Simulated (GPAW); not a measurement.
# TaRu (Cmmm) in GPAW: convergence with bands over the usual count

Aim: find how far bands over the usual count must go before the results for TaRu settle, at PBE. This setting moves, with any that are tied to it; all else stays.

All numbers are computed with GPAW 26.7.0; they aren't measurements. Logs are shortened: lines on timing, memory, paths and dates and some standing lists are left out, and cuts for length are marked. The log counts tension as positive stress, the text compression.

### Step 1. The structure

It takes space group Cmmm (No. 65, orthorhombic). The conventional cell has a = 3.308 Å, b = 4.683 Å, c = 4.162 Å, α = 90.00°, β = 90.00°, γ = 90.00°. Ta (site symmetry mmm) has 4 Ru at 2.66 Å and 4 Ta at 2.87 Å as nearest neighbours. Ru (site symmetry mmm) is surrounded by 4 Ta at 2.66 Å and 4 Ru at 2.87 Å.

The cell comes from a database or a generator and needn't be the stable form of this composition.

### Step 2. With bands over the usual count 0.72

run.py

```python
from ase.dft.bandgap import bandgap
from ase.io import read, write
from ase.units import GPa
from gpaw import GPAW, PW

atoms = read('TaRu.xyz')

calc = GPAW(mode=PW(600),
            xc='PBE',
            kpts={'size': (6, 6, 4), 'gamma': True},
            occupations={'name': 'fermi-dirac', 'width': 0.05},
            nbands=20,
            convergence={'density': 1e-05, 'energy': 1e-05},
            maxiter=100,
            txt='gpaw.txt')
atoms.calc = calc
energy = atoms.get_potential_energy()
forces = atoms.get_forces()
stress = atoms.get_stress()
calc.write('gs.gpw')
write('result.traj', atoms)
print(f'Energy: {energy:.6f} eV')
print('Forces (eV/A):')
print(forces.round(4))
print('Stress (GPa):', (stress / GPa).round(3))
print('Fermi level:', round(calc.get_fermi_level(), 4), 'eV')
print(f'Gap: {bandgap(calc)[0]:.4f} eV, direct: {bandgap(calc, direct=True)[0]:.4f} eV')
```

TaRu.xyz

```xyz
2
Lattice="1.6541220000 -2.3416130000 0.0000000000 1.6541220000 2.3416130000 0.0000000000 0.0000000000 0.0000000000 4.1624230000" Properties=species:S:1:pos:R:3 pbc="T T T"
Ta     1.6541220000      0.0000000000      2.0812115000
Ru     0.0000000000      0.0000000000      0.0000000000
```

Potentials or basis: GPAW PAW data sets (gpaw-data 1.2.1), pw.

Run with:

```sh
$ OMP_NUM_THREADS=1 python run.py
```

Run time: 11 s. Hardware: 1 thread of Intel Xeon 6975P-C (Granite Rapids), shared host; peak memory 0.16 GiB.

What came out:

| Property | Result |
| --- | --- |
| Free energy | -19.5853 eV |
| Pressure | -0.2 GPa |
| Band gap on the k mesh | none (metal or under the smearing width) |

### Step 3. With bands over the usual count 0.8

Changes to run.py since step 2:

```diff
@@ -11,3 +11,3 @@
             occupations={'name': 'fermi-dirac', 'width': 0.05},
-            nbands=20,
+            nbands=22,
             convergence={'density': 1e-05, 'energy': 1e-05},
```

TaRu.xyz is that of step 2.

Potentials or basis: GPAW PAW data sets (gpaw-data 1.2.1), pw.

Run with:

```sh
$ OMP_NUM_THREADS=1 python run.py
```

Wall time 11 s (1 thread of Intel Xeon 6975P-C (Granite Rapids), shared host); peak memory 0.16 GiB.

Results (log left out):

- Free energy: -19.5853 eV
- Pressure: -0.2 GPa
- Band gap on the k mesh: none (metal or under the smearing width)

### Step 4. With bands over the usual count 0.9

Changes to run.py since step 3:

```diff
@@ -11,3 +11,3 @@
             occupations={'name': 'fermi-dirac', 'width': 0.05},
-            nbands=22,
+            nbands=25,
             convergence={'density': 1e-05, 'energy': 1e-05},
```

TaRu.xyz is that of step 3.

Run with:

```sh
$ OMP_NUM_THREADS=1 python run.py
```

Run time: 13 s. Hardware: 1 thread of Intel Xeon 6975P-C (Granite Rapids), shared host; peak memory 0.17 GiB.

The run converged. Its results:

| Quantity | Value |
| --- | --- |
| Free energy | -19.5853 eV |
| Pressure | -0.2 GPa |
| Band gap on the k mesh | none (metal or under the smearing width) |

### Step 5. With bands over the usual count 1

Changes to run.py since step 4:

```diff
@@ -11,3 +11,3 @@
             occupations={'name': 'fermi-dirac', 'width': 0.05},
-            nbands=25,
+            nbands=28,
             convergence={'density': 1e-05, 'energy': 1e-05},
```

TaRu.xyz is that of step 4.

Run with:

```sh
$ OMP_NUM_THREADS=1 python run.py
```

It took 14 s on 1 thread of Intel Xeon 6975P-C (Granite Rapids), shared host; peak memory 0.17 GiB.

The run converged. Its results:

```
Free energy            : -19.5853 eV
Pressure               : -0.2 GPa
Band gap on the k mesh : none (metal or under the smearing width)
```

### Step 6. With bands over the usual count 1.3

Changes to run.py since step 5:

```diff
@@ -11,3 +11,3 @@
             occupations={'name': 'fermi-dirac', 'width': 0.05},
-            nbands=28,
+            nbands=36,
             convergence={'density': 1e-05, 'energy': 1e-05},
```

TaRu.xyz is that of step 5.

Potentials or basis: GPAW PAW data sets (gpaw-data 1.2.1), pw.

Run with:

```sh
$ OMP_NUM_THREADS=1 python run.py
```

It took 18 s on 1 thread of Intel Xeon 6975P-C (Granite Rapids), shared host; peak memory 0.17 GiB.

It converged, with:

| Quantity | Value |
| --- | --- |
| Free energy | -19.5853 eV |
| Pressure | -0.2 GPa |
| Band gap on the k mesh | none (metal or under the smearing width) |

### Step 7. With bands over the usual count 1.7

Changes to run.py since step 6:

```diff
@@ -11,3 +11,3 @@
             occupations={'name': 'fermi-dirac', 'width': 0.05},
-            nbands=36,
+            nbands=47,
             convergence={'density': 1e-05, 'energy': 1e-05},
```

TaRu.xyz is that of step 6.

Run with:

```sh
$ OMP_NUM_THREADS=1 python run.py
```

Wall time 21 s (1 thread of Intel Xeon 6975P-C (Granite Rapids), shared host); peak memory 0.18 GiB.

Results (log left out):

```
Free energy            : -19.5853 eV
Pressure               : -0.2 GPa
Band gap on the k mesh : none (metal or under the smearing width)
```

### Step 8. With bands over the usual count 2.5

Changes to run.py since step 7:

```diff
@@ -11,3 +11,3 @@
             occupations={'name': 'fermi-dirac', 'width': 0.05},
-            nbands=47,
+            nbands=68,
             convergence={'density': 1e-05, 'energy': 1e-05},
```

TaRu.xyz is that of step 7.

Potentials or basis: GPAW PAW data sets (gpaw-data 1.2.1), pw.

Run with:

```sh
$ OMP_NUM_THREADS=1 python run.py
```

gpaw.txt:

```text
__  _  _
 | _ |_)|_||  |
 |__||  | ||/\| - 26.7.0

Input parameters:
  mode=PW(ecut=600.0),
  convergence={'density': 1e-05, 'energy': 1e-05},
  kpts=MonkhorstPack(size=(6, 6, 4), gamma=True),
  maxiter=100,
  nbands=68,
  occupations=Occupations(name='fermi-dirac', width=0.05),
  xc=XC(name='PBE')

Diagonalizing LCAO Hamiltonian
Converting LCAO to pw mode

           Ta

       Ru

Atoms  # Å, Bohr magnetons
|   | symbol |        x |        y |        z |    initial magnetic moments |
|---|--------|----------|----------|----------|-----------------------------|
| 0 |     Ta | 1.654122 | 0.000000 | 2.081212 | ( 0.0000,  0.0000,  0.0000) |
| 1 |     Ru | 0.000000 | 0.000000 | 0.000000 | ( 0.0000,  0.0000,  0.0000) |

Unit cell  # Å
| periodic |        x |         y |        z |  lengths |     angles |
|----------|----------|-----------|----------|----------|------------|
|      yes | 1.654122 | -2.341613 | 0.000000 | 2.866927 |  90.000000 |
|      yes | 1.654122 |  2.341613 | 0.000000 | 2.866927 |  90.000000 |
|      yes | 0.000000 |  0.000000 | 4.162423 | 4.162423 | 109.525018 |

Number of symmetries: 8
Symmetry operations  # r_c * U_cc + t_c -> r_c
|   | kind |            matrix            |
|---|------|------------------------------|
| 0 |  E   |  1, 0, 0,  0, 1, 0,  0, 0, 1 |
| 1 |  σ   |  1, 0, 0,  0, 1, 0,  0, 0,-1 |
| 2 |  σ   |  0, 1, 0,  1, 0, 0,  0, 0, 1 |
| 3 |  C2  |  0, 1, 0,  1, 0, 0,  0, 0,-1 |
| 4 |  σ   |  0,-1, 0, -1, 0, 0,  0, 0, 1 |
| 5 |  C2  |  0,-1, 0, -1, 0, 0,  0, 0,-1 |
| 6 |  C2  | -1, 0, 0,  0,-1, 0,  0, 0, 1 |
| 7 |  i   | -1, 0, 0,  0,-1, 0,  0, 0,-1 |

BZ-sampling:
  Number of BZ points: 144
  Number of IBZ points: 39

  Monkhorst-Pack size: [6, 6, 4]
  Monkhorst-Pack shift: [0.08333333333333333, 0.08333333333333333, 0.125]

K-points  # in reciprocal-cell coordinates
|     |                                coordinates |     weight |
|-----|--------------------------------------------|------------|
|   0 | (  0.00000000,   0.00000000,   0.00000000) | 0.00694444 |
|   1 | (  0.00000000,   0.00000000,   0.25000000) | 0.01388889 |
|   2 | (  0.00000000,   0.00000000,   0.50000000) | 0.00694444 |
|   3 | (  0.16666667,  -0.16666667,   0.00000000) | 0.01388889 |
|   4 | (  0.16666667,  -0.16666667,   0.25000000) | 0.02777778 |
|   5 | (  0.16666667,  -0.16666667,   0.50000000) | 0.01388889 |
|   6 | (  0.16666667,   0.00000000,   0.00000000) | 0.02777778 |
|   7 | (  0.16666667,   0.00000000,   0.25000000) | 0.05555556 |
|   8 | (  0.16666667,   0.00000000,   0.50000000) | 0.02777778 |
|   9 | (  0.16666667,   0.16666667,   0.00000000) | 0.01388889 |
| ... |                                            |            |
|  38 | (  0.50000000,   0.50000000,   0.50000000) | 0.00694444 |

Plane wave coefficients: 1112
Cutoff: 600.0 eV

Spin-components: 1 (collinear spins)
Bands:           68
Projectors:      12
Spin-degeneracy: 2
Datatype:        complex128

Parallelization:
  kpt:    1
  domain: 1
  band:   1

Density:
  Valence electrons: 29.0
  Components: 1
  Grid points: [18 18 24]
  Charge: 0.0  # |e|

Potential:
  Grid points: [18 18 24]

species:
  Ta:
    name:    Tantalum
    Z:       73.0
    valence: 13
    core:    60
    charge:  0.0  # [|e|]
    compensation charges:
      type: gauss
      rc: 0.42  # [Å]
      lmax: 2
    cutoffs:
      filter: 2.36  # [Å]
      core: 3.45  # [Å]
    projectors
    | kind |    occ | energy [eV] | rcut [Å] |
    |------|--------|-------------|----------|
    |   5s |  2.000 |     -72.790 |    1.365 |
    |   6s |  2.000 |      -5.429 |    1.365 |
    |   5p |  6.000 |     -39.427 |    1.349 |
    |   6p |  0.000 |      -1.396 |    1.349 |
    |   5d |  3.000 |      -3.603 |    1.307 |
    |    d |        |      23.609 |    1.307 |

    Using partial waves for Ta as LCAO basis

  Ru:
    name:    Ruthenium
    Z:       44.0
    valence: 16
    core:    28
    charge:  0.0  # [|e|]
    compensation charges:
      type: gauss
      rc: 0.39  # [Å]
      lmax: 2
    cutoffs:
      filter: 2.16  # [Å]
      core: 1.30  # [Å]
    projectors
    | kind |    occ | energy [eV] | rcut [Å] |
    |------|--------|-------------|----------|
    |   4s |  2.000 |     -76.316 |    1.281 |
    |   5s |  1.000 |      -4.236 |    1.281 |
    |   4p |  6.000 |     -46.423 |    1.286 |
    |   5p |  0.000 |      -0.913 |    1.286 |
    |   4d |  7.000 |      -5.203 |    1.254 |
    |    d |        |      22.008 |    1.254 |

    Using partial waves for Ru as LCAO basis

Reference energy: -547417.566384  # eV

eigensolver:
  PPCG
  Converge bands: occupied
  niter=2

density mixing:
  MSR1-Mixer
  Pratt-step length: 0.05
  Maximum mixing coefficient: 0.75
  Old densities: 10
  SVD Regularization: 0.005
  Good broyden scale: 1.0
  Trust region scale: 1.0
  Backstep threshold: 4.0
  History deletion threshold: 6.0
  Fourier metric: weight=20.0, sigma=0.015

occupation numbers:
  Fermi-Dirac:
    width: 0.0500  # eV

poisson solver:
  ecut: 4800.0  # eV

xc functional:
  name: PBE with 2 nearest neighbor stencil

convergence criteria:
- Maximum integral of absolute [dens]ity change: 1e-05 electrons / valence electron
- Maximum [total energy] change in last 3 cyles: 1e-05 eV / valence electron
- Maximum integral of absolute [eigenst]ate change: 4e-08 eV^2 / valence electron
maximum number of iterations: 100

SCF iterations
|iter     | |      energy | eigst |  dens |
|---------|-|-------------|-------|-------|
|iter:   1| |  -20.680750 | +0.46 |       |
|iter:   2| |  -20.355373 | -1.91 | -1.08 |
|iter:   3| |  -19.697176 | -3.27 | -1.16 |
|iter:   4| |  -19.579130 | -3.80 | -1.48 |
|iter:   5| |  -19.572434 | -4.32 | -1.86 |
|iter:   6| |  -19.574165 | -4.60 | -2.27 |
|iter:   7| |  -19.574216 | -6.09 | -2.97 |
|iter:   8| |  -19.574220c| -7.59c| -3.66 |
|iter:   9| |  -19.574221c| -8.38c| -4.40 |
|iter:  10| |  -19.574220c| -8.02c| -4.76 |
|iter:  11| |  -19.574220c| -9.16c| -5.58c|

Converged in 11 steps
Energy contributions relative to reference atoms: (reference = -547417.566384)

Energy contributions:
  Kinetic:           4.179609
  Coulomb:          -8.870718
  Zero:             -0.386972
  External:          0.000000
  Xc:              -14.485058
  Entropy:          -0.022161
  Spinorbit:         0.000000
  ----------------------------
  Free energy:     -19.585301
  Extrapolated:    -19.574220

dipole moment: (-11.538560, 0.000000, -14.517782)  # |e|*Ang

Fermi level: 12.513
Eigenvalues  # (at kpt = [0.000, 0.000, 0.000])
| band index |      eig [eV] | occ [0-2] |
|------------|---------------|-----------|
|          0 |       -60.147 |     2.000 |
|        ... |               |           |
|          7 |       -21.515 |     2.000 |
|          8 |         4.345 |     2.000 |
|          9 |         7.100 |     2.000 |
|         10 |         8.905 |     2.000 |
|         11 |         9.864 |     2.000 |
|         12 |        10.916 |     2.000 |
[... 8 lines left out ...]
|         21 |        25.118 |     0.000 |
|         22 |        27.665 |     0.000 |
|        ... |               |           |
|         67 |        80.044 |     0.000 |

No gap
No difference between direct/indirect transitions

Forces  # eV/Ang
|        x |       y |       z |
|----------|---------|---------|
|  0.00000 | 0.00000 | 0.00000 |  # Ta   0
| -0.00000 | 0.00000 | 0.00000 |  # Ru   1

Stress tensor  # eV/Ang^3
|         x |        y |        z |
|-----------|----------|----------|
| -0.008348 | 0.000000 | 0.000000 |
|  0.000000 | 0.009984 | 0.000000 |
|  0.000000 | 0.000000 | 0.002417 |

# Writing to gs.gpw (mode='')
```

Wall time 32 s (1 thread of Intel Xeon 6975P-C (Granite Rapids), shared host); peak memory 0.19 GiB.

What came out:

```
Free energy            : -19.5853 eV
Pressure               : -0.2 GPa
Band gap on the k mesh : none (metal or under the smearing width)
```

### Step 9. The series at a glance

```
bands over the usual count  energy less the tightest run, at zero smearing (meV/atom)  SCF cycles  CPU time (s)  peak memory (GiB)
                      0.72                                                       0.00          11            11               0.16
                       0.8                                                       0.00          11            11               0.16
                       0.9                                                       0.00          11            13               0.17
                         1                                                       0.00          11            14               0.17
                       1.3                                                       0.00          11            18               0.17
                       1.7                                                       0.00          11            21               0.18
                       2.5                                                       0.00          11            32               0.19
```

Against the tightest run, the energy stays within 1 meV/atom from 0.72 on. The tightest run that finished is the yardstick and may itself not be fully converged.

Caveats: all runs use coarse meshes.
